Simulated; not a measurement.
## CsCdF₃: strain energy, fitted

CsCdF₃, Pm-3m, a = 4.553 Å. The structure is a Materials Project entry; whether it is the stable form wasn't checked. The program: PBE, PAW, 420 eV, Γ-centred 6×6×6 mesh on 5 atoms, Gaussian smearing 0.02 eV; no spin polarisation. Series: biaxial strain in the a-b plane, c and atoms relaxed; x is the strain in per cent. y is the free energy over the unstrained cell, V0 = 18.879 Å³/atom.

| x (%) | y (meV/atom) |
| --- | --- |
| -3.0 | ? |
| -2.0 | 5.13 |
| -1.0 | 1.27 |
| 0.0 | 0.00 |
| 1.0 | 1.05 |
| 2.0 | 4.28 |
| 3.0 | 9.40 |

Fit y = c2 x² + c3 x³ to the other rows, turn c2 into a modulus, and predict the missing energy.

Least squares on the rows shown. y = 1.184 x² − 0.04752 x³. In eV per unit strain² c2 is 11.84; M is the biaxial modulus (E = M V0 ε²): 11.84 × 160.2 / (18.879) = 100 GPa. The unstrained cell keeps some stress along the strain, worth a slope of -0.07 meV/atom per %, which the form leaves out. At x = -3.0 the fit asked for gives 11.94 meV/atom. The run gave 11.96 meV/atom, so the fit is 0.02 meV/atom too low, within the rms miss on the fitted rows (0.06 meV/atom).

Symmetry holds off the tilts and polar distortions that many cubic perovskites undergo.

Time and hardware: 14 of the runs behind this (inputs of 5 atoms) took 1.5 to 24 s of wall time each (median 10 s), on one thread of Intel Xeon 6975P-C (Granite Rapids) or Intel Xeon Platinum 8488C (Sapphire Rapids). The hosts were shared, so the times are rough. The program was a development build.
